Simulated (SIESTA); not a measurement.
## NbB2 under changes of volume

One of the cells (9.089 Å³/atom); the others are scaled copies at fixed shape and fractional positions:

```xyz
3
Lattice="3.0860 0.0000 0.0000 -1.5430 2.6726 0.0000 0.0000 0.0000 3.3060" Properties=species:S:1:pos:R:3 pbc="T T T"
Nb    0.0000    0.0000    0.0000
B     1.5430    0.8909    1.6530
B     0.0000    1.7817    1.6530
```

| Property | Result |
| --- | --- |
| Program | SIESTA 5.4.2 |
| Functional | LDA |
| Potentials or basis | PseudoDojo 0.4 standard (LDA files) |
| Basis | DZP (energy shift 0.003 Ry; two zetas on semicore shells) |
| Grid cutoff | 800 Ry |
| Energy shift | 0.003 Ry |
| k mesh | 10 × 10 × 8 |
| Occupations | fermi-dirac, width 0.05 eV |
| Spin | no spin polarisation |

| volume (Å³/atom) | energy over the lowest point (meV/atom) | pressure (GPa) |
| --- | --- | --- |
| 8.543 | ? | ? |
| 8.725 | 7.83 | 10.4 |
| 8.907 | 0.10 | 3.4 |
| 9.089 | 0.00 | -3.0 |
| 9.271 | 6.72 | -8.7 |
| 9.452 | 19.62 | -13.9 |
| 9.634 | 38.08 | -18.5 |

Q: What does the run at 8.543 Å³/atom give?

A: Energy over the lowest point 23.97 meV/atom; pressure 18.2 GPa.

Worked out: A Birch-Murnaghan fit of order 3 (a polynomial in V^(-2/3)) to the other rows has its minimum at 9.00 Å³/atom with B0 = V·E''(V) = 314 GPa and B' = 4.2 at fixed shape and positions, which overstates the stiffness. It gives 24.03 meV/atom at 8.543 Å³/atom, against the run's 23.97, and -dE/dV = 18.3 GPa, against 18.2.

Energies are extrapolated to zero smearing.

Caveats: the basis of atomic orbitals isn't converged, which shifts pressures, moduli and gaps.

Cost: 6 of the runs behind this (LDA single point; inputs of 3 atoms) needed 2.8 to 3.3 min of wall time each (median 3 min), on one thread of Arm Neoverse V2. Launch command of the longest: `siesta NbB2.fdf > NbB2.out 2>&1`. The hosts were shared, so the times are rough.
